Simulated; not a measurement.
## SrTl across functionals

```xyz
2
Lattice="4.0320 0.0000 0.0000 0.0000 4.0320 0.0000 0.0000 0.0000 4.0320" Properties=species:S:1:pos:R:3 pbc="T T T"
Sr    0.0000    0.0000    0.0000
Tl    2.0160    2.0160    2.0160
```

Atom numbers follow the list: Sr1, Tl2.

The cell is COD entry 1540774, as deposited and not checked against the literature; nothing was relaxed. It is an old determination, and later ones may differ.

Spin–orbit coupling is left out, though it moves levels of the heavy atoms by tenths of an eV or more.

One fixed cell is solved with several functionals by all-electron LAPW, scalar-relativistically. A positive pressure means that the functional wants a larger cell.

Sampling and basis: a Γ-centred 8×8×8 k mesh, Fermi–Dirac smearing of 0.05 eV, basis error target 0.5 meV/atom, no spin polarisation.

One of the runs gave P (GPa) = 1.69, lowest level at Γ above −25 eV, from the valence-band top or, without a gap, the Fermi level (eV) = -17.75. Which setting was it?
A. r²SCAN
B. PBE
C. PBEsol
D. LDA

B. The full set:
```tsv
setting	P (GPa)	lowest level at Γ above −25 eV, from the valence-band top or, without a gap, the Fermi level (eV)
PBE	1.69	-17.75
LDA	-1.85	-17.64
PBEsol	-0.30	-17.63
r²SCAN	0.74	-18.52
```

Time and hardware: 4 timed runs behind this (inputs of 2 atoms) took 17 to 41 s of wall time each, on one thread of Arm Neoverse V1 or Intel Xeon Platinum 8175M (Skylake/Cascade Lake). Launch command: `dft run input.yaml --threads 1 --pin off --max-ram 2048MiB --backend cpu --events-out ev --progress --plain --runs-dir out`. The hosts were shared, so the times are rough. The program was a development build.
